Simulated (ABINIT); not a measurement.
Set up this calculation in ABINIT 10.8.3 (patched build), as the native input.

```yaml
Task: single point
Functional: PBE
Potentials_or_basis: JTH PAW PBE v2.0
Cutoff: 517 eV
k_mesh: 10 × 10 × 6
Occupations: fermi-dirac, width 0.05 eV
Spin: no spin polarisation
Fine-grid_cutoff: 1034.03 eV
```

NbRu:

```
Ru Nb
1.0
     2.32893   -1.63712    0.00000
     2.32893    1.63712    0.00000
    -0.01449    0.00000    4.23709
Ru Nb
1 1
Direct
  0.50000 0.50000 0.50000
  0.00000 0.00000 0.00000
```

The cell comes from a database or a generator and needn't be the stable form of this composition.

The input as run:

run.abi

```
# Pseudopotentials
pp_dirpath "./"
pseudos "Ru.GGA_PBE-JTH.xml, Nb.GGA_PBE-JTH.xml"

# Structure
acell 2.8467715676 2.8467715676 4.2371117851 Angstrom
rprim
     0.8180962879    -0.5750812670     0.0000000000
     0.8180962879     0.5750812670     0.0000000000
    -0.0034189726     0.0000000000     0.9999941553
ntypat 2
znucl 44 41
natom 2
typat 1 2
xred
     0.5000000000     0.5000000000     0.5000000000
     0.0000000000     0.0000000000     0.0000000000
chkprim 0
chksymtnons 0
tolsym 1.0e-6

# Plane-wave basis
ecut 19.0
pawecutdg 38.0
pawxcdev 0

# k points
kptopt 1
ngkpt 10 10 6
nshiftk 1
shiftk 0.0 0.0 0.0

# Exchange and correlation
ixc 11

# Bands and occupations
nband 19
occopt 3
tsmear 0.05 eV

# SCF cycle
nstep 100
tolvrs 1.0e-9

# Output
iomode 3
prtwf 0
prtden 0
prteig 0
prtebands 0
```

Potentials or basis: JTH PAW PBE v2.0.

Run with:

```console
$ abinit run.abi > log 2>&1
```

It gave:

The pressure is -2.8 GPa and the band gap on the k mesh is none (metal or under the smearing width). The valence electrons inside the program's atomic spheres are Ru 13.69; Nb 10.16.

It took 81 s on 1 thread of Arm Neoverse V2, on a shared host, peak memory 0.17 GiB.
